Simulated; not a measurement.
# How settings move the results for LuTe

```xyz
2
Lattice="0.0000 2.9805 2.9805 2.9805 0.0000 2.9805 2.9805 2.9805 0.0000" Properties=species:S:1:pos:R:3 pbc="T T T"
Lu    0.0000    0.0000    0.0000
Te    2.9805    2.9805    2.9805
```

Atoms are numbered in the order listed.

The cell is COD entry 1538178, as deposited and not checked against the literature; nothing was relaxed.

Spin–orbit coupling is left out, though it moves levels of the heavy atoms by tenths of an eV or more.

All numbers below come from DFT, PBE, all-electron LAPW, scalar-relativistic.

The runs use a Γ-centred 12×12×12 k mesh, Fermi–Dirac smearing of 0.03 eV, basis error target 1 meV/atom, no spin polarisation. One setting is then changed at a time.

```csv
filling,energy at zero smearing less the base's (meV/atom),P (GPa),cutoff chosen (eV)
Fermi–Dirac 0.03 eV (base),0.0,3.02,230
tetrahedron,2.6,–,230
cold 0.15 eV,?,3.02,230
Gaussian 0.05 eV,-0.1,3.02,230
Fermi–Dirac 0.01 eV,-0.1,3.02,230
Fermi–Dirac 0.28 eV,1.8,?,230
```

(1) What belongs in the row "cold 0.15 eV", column "energy at zero smearing less the base's (meV/atom)"?

(2) Give the missing entry: row "Fermi–Dirac 0.28 eV", column "P (GPa)".

## Answers

(1) 0.5.

(2) 3.74.

Time and hardware: 6 timed runs behind this (inputs of 2 atoms) needed 10 to 24 s of wall time each (median 12 s), on one thread of Intel Xeon 6975P-C (Granite Rapids), where recorded. Launch command: `dft run input.yaml --threads 1 --pin off --max-ram 2048MiB --backend cpu --events-out ev --progress --plain --runs-dir out`. Some hosts were shared with other jobs. The program was a development build.
